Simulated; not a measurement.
Structure from Materials Project entry mp-571386 (possibly hypothetical), not relaxed further.

An input for CuCl and the output that it gave: DFT, r2SCAN, all-electron LAPW, scalar-relativistic.

Command: `dft run input.yaml --threads 1 --pin off --max-ram 2048MiB --backend cpu --events-out ev --progress --plain --runs-dir out` The run took 8 s on 1 thread of Intel(R) Xeon(R) 6975P-C (Granite Rapids), on a shared host, peak memory 0.39 GiB.

```yaml
crystal:
  lattice:
    - [0.0, 2.555898, 2.555898]
    - [2.555898, 0.0, 2.555898]
    - [2.555898, 2.555898, 0.0]
  atoms:
    - { symbol: Cu, position: [0.0, 0.0, 0.0] }
    - { symbol: Cl, position: [0.5, 0.5, 0.5] }
kpoints:
  mp_grid: { grid: [9, 9, 9] }
  band_path:
    path:
      - [0.0, 0.0, 0.0]
      - [0.5, 0.0, 0.5]
      - [0.625, 0.25, 0.625]
      - [0.375, 0.375, 0.75]
      - [0.0, 0.0, 0.0]
      - [0.5, 0.5, 0.5]
      - [0.5, 0.25, 0.75]
      - [0.5, 0.0, 0.5]
    npoints: 14
scf:
  occupations: { method: fermi_dirac, width: 0.02 }
hamiltonian:
  xc: r2scan
  pseudopotentials: { kind: all_electron, lapw: { basis_error: 0.0005 } }
output:
  forces: true
  stress: true
  eigenvalues: true
  populations: true
  dos: { projected: true, de: 0.2, e_range: [-14, 8] }
```

Output:

```
Cu: projections on atomic orbitals take those of the free atom 1s2 2s2 2p6 3s2 3p6 3d10 4s1, of charge +0.00 (hamiltonian.pseudopotentials.projection_atoms)
Cl: projections on atomic orbitals take those of the free atom 1s2 2s2 2p6 3s2 3p5, of charge +0.00 (hamiltonian.pseudopotentials.projection_atoms)
LAPW: plane waves up to 8.226 Å⁻¹, error target 5.0e-4 eV per atom; small_component_spin mean_spin; Cl in spheres of 1.159 Å, 15 of its electrons in bands, Dirac shells []; Cu in spheres of 1.396 Å, 19 of its electrons in bands, Dirac shells []
Engine: dft
Pseudopotentials: kind: all_electron
Pseudopotential: Cu, LAPW, valence charge 19, Koelling and Harmon's equation, gaussian nucleus
Pseudopotential: Cl, LAPW, valence charge 15, Koelling and Harmon's equation, gaussian nucleus
Functional definition: r2SCAN
  parameter k0 = 0.174
  parameter k1 = 0.065
  parameter a1 = 4.9479
  exchange = r2scan_x(k0 = k0, k1 = k1, a1 = a1)
  correlation = r2scan_c
Crystal: 2 atoms, lattice volume = 33.393 Å³
Basis set: ecut = 257.81295324929744 eV, 331 PW (Γ), exchange–correlation at level 3
Bands: 21, of which v1, the nominal top of the filled ones, is band 17 counted from 1 (16 counted from 0)
Symmetry: 48 space group operations
Space group: Fm-3m (ITA 225), of the structure as read, at distance tolerance 3.2e-5 Å
k-points: 35 of 729
Non-local potential: Cu, projectors of the file, none
Non-local potential: Cl, projectors of the file, none
Initial density: superposition of atomic densities (chi_scale 0.1, normalization cell, long waves kept (reshape's long-wave potential 0.00 eV rms))
Initial wavefunctions: plane waves of lowest kinetic energy (no species holds an atomic orbital)
Functional: x = r2scan, c = r2scan; τ floored in thin density (d = 2e-4 eV/Å³)
iter 1 solved again at ethr=7.75e-4 eV; its pass at ethr=1.00e-1 eV (dr2=2.64e-1 eV) is discarded
SCF iter   1: F=—  HF=-57604.976919 eV  |F-HF|=—  |Δ(HF+E_count)|=         —  Δρ=2.17e-2  dr2=2.64e-1  dr2_τ=6.83e-2  ethr=7.75e-4  ⟨swp⟩=2.2  Hψ=4894  notcnv=0
preconditioner: auto → none  [insulator: Δε(μ)=0.544 eV  Ē_g=10.866 eV  σ=0.020 eV  W_gap=1.00  n_scr=14 (ndim 8)  ℏωp=27.3 eV  f_vac=0.021  D(μ)=0.00/eV (n_scr^D=0)  ε∞_Penn≈7.3]
iter 2 solved again at ethr=1.01e-5 eV; its pass at ethr=7.75e-4 eV (dr2=3.42e-3 eV) is discarded
SCF iter   2: F=—  HF=-57604.935881 eV  |F-HF|=—  |Δ(HF+E_count)|=   4.10e-2  Δρ=4.24e-3  dr2=3.42e-3  dr2_τ=1.89e-1  ethr=1.01e-5  ⟨swp⟩=2.0  Hψ=3907  notcnv=0
SCF iter   3: F=—  HF=-57604.925663 eV  |F-HF|=—  |Δ(HF+E_count)|=   1.02e-2  Δρ=4.86e-3  dr2=1.08e-2  dr2_τ=7.82e-2  ethr=1.01e-5  ⟨swp⟩=3.0  Hψ=2468  notcnv=0
SCF iter   4: F=—  HF=-57604.916600 eV  |F-HF|=—  |Δ(HF+E_count)|=   9.06e-3  Δρ=2.60e-3  dr2=3.08e-3  dr2_τ=5.34e-3  ethr=1.01e-5  ⟨swp⟩=2.4  Hψ=2284  notcnv=0
SCF iter   5: F=—  HF=-57604.917140 eV  |F-HF|=—  |Δ(HF+E_count)|=         —  Δρ=7.01e-4  dr2=2.09e-4  dr2_τ=3.55e-4  ethr=9.07e-6  ⟨swp⟩=2.0  Hψ=2258  notcnv=0
the basis was enlarged: its passes take 1.7 MiB over the memory plan, 1 of 1 planned eigensolver slots
SCF iter   6: F=—  HF=-57604.917199 eV  |F-HF|=—  |Δ(HF+E_count)|=   5.86e-5  Δρ=9.63e-5  dr2=3.10e-6  dr2_τ=5.11e-6  ethr=6.16e-7  ⟨swp⟩=2.0  Hψ=2135  notcnv=0
SCF iter   7: F=-57604.917205 eV  HF=-57604.917205 eV  |F-HF|=5.36e-8  |Δ(HF+E_count)|=   6.52e-6  Δρ=8.25e-6  dr2=9.71e-9  dr2_τ=1.92e-8  ethr=9.12e-9  ⟨swp⟩=3.0  Hψ=2200  notcnv=0
SCF 1 converged in 7 iterations: F = -57604.917205 eV  dr2 = 9.71e-9
NSCF: frozen V_eff on 99 k-points
SCF converged after 7 iterations
Free energy (F): -57604.917205 eV
Harris-Foulkes:  -57604.917205 eV  (|F-HF|=5.36e-8)
Internal energy: -57604.917205 eV  (E = F + TS)
E sigma→0 (E₀):  -57604.917205 eV
Fermi energy:    10.374856 eV
--- Per-component energies (eV) ---
  E_band       = -2035.401793
  E_kinetic    = 58440.569013
  E_xc         = -2623.602306
  E_electrostatic = -113421.883912  (all electrons and nuclei)
  E_smearing   = -0.000000  (= −TS)
  E_closure    = 0.000000  (closes the sum)
  Σ components = -57604.917205   (vs F -57604.917205, Δ=0.00e0)
  Basis errors (estimates in eV, not in F): energy 2.9e-4 per atom: plane waves 2.7e-4 (1.4e-4 summed), levels above the bands 8.8e-200, relativity 4.9e-8, radial functions 2.0e-5, core shells 1.1e-10; eigenvalues (radial functions only) 1.8e-6; not estimated: angular momenta, meshes, grids; target (lapw.basis_error) 5.0e-4; muffin-tin radii Cl 1.159 Å, Cu 1.396 Å
--- Forces (eV/Å), atoms counted from 1 ---
  atom   1  Cu    -0.00000000    -0.00000000     0.00000000
  atom   2  Cl     0.00000000    -0.00000000    -0.00000000
  max |Σ_I F_I| component: 3.36e-30 eV/Å
--- Stress (GPa, compression-positive) ---
       -1.195967      -0.000000      -0.000000
       -0.000000      -1.195967       0.000000
       -0.000000       0.000000      -1.195967
  P = ⅓ Tr σ = -1.1960 GPa (-11.960 kbar)
--- Band table (eV; the first three rows and the last of 35) ---
  k-point 0: bands = ["-242.6593", "-179.4155", "-179.4155", "-179.4155", "-104.7532", "-60.6492", "-60.6492", "-60.6492", "-8.1139", "6.0889", "6.0889", "6.0889", "8.3510", "8.3510", "8.3510", "8.3741", "8.3741", "10.7832", "19.5968", "19.5968", "19.5968"]
  k-point 1: bands = ["-242.6593", "-179.4155", "-179.4155", "-179.4155", "-104.7532", "-60.6493", "-60.6492", "-60.6492", "-8.0318", "5.4182", "5.8930", "5.8930", "8.3953", "8.3953", "8.4331", "8.6085", "8.6085", "11.4451", "18.6906", "19.5210", "19.5210"]
  k-point 2: bands = ["-242.6593", "-179.4155", "-179.4155", "-179.4155", "-104.7532", "-60.6496", "-60.6492", "-60.6492", "-7.8128", "4.1684", "5.5068", "5.5068", "8.5044", "8.5044", "8.5617", "9.1058", "9.1058", "12.6928", "17.4412", "18.5046", "18.5046"]
  k-point 34: bands = ["-242.6593", "-179.4155", "-179.4155", "-179.4155", "-104.7532", "-60.6499", "-60.6498", "-60.6496", "-7.1428", "3.5062", "3.9937", "4.3898", "8.5816", "8.6959", "8.8393", "8.8608", "9.0697", "13.4880", "17.0310", "17.3445", "18.4037"]
--- Löwdin populations: 2 sites ---
  site symbol       q [e]
     0     Cu     28.4106
     1     Cl     17.4881
  spilling = 0.002202 (of n_electrons = 46.000000)
```
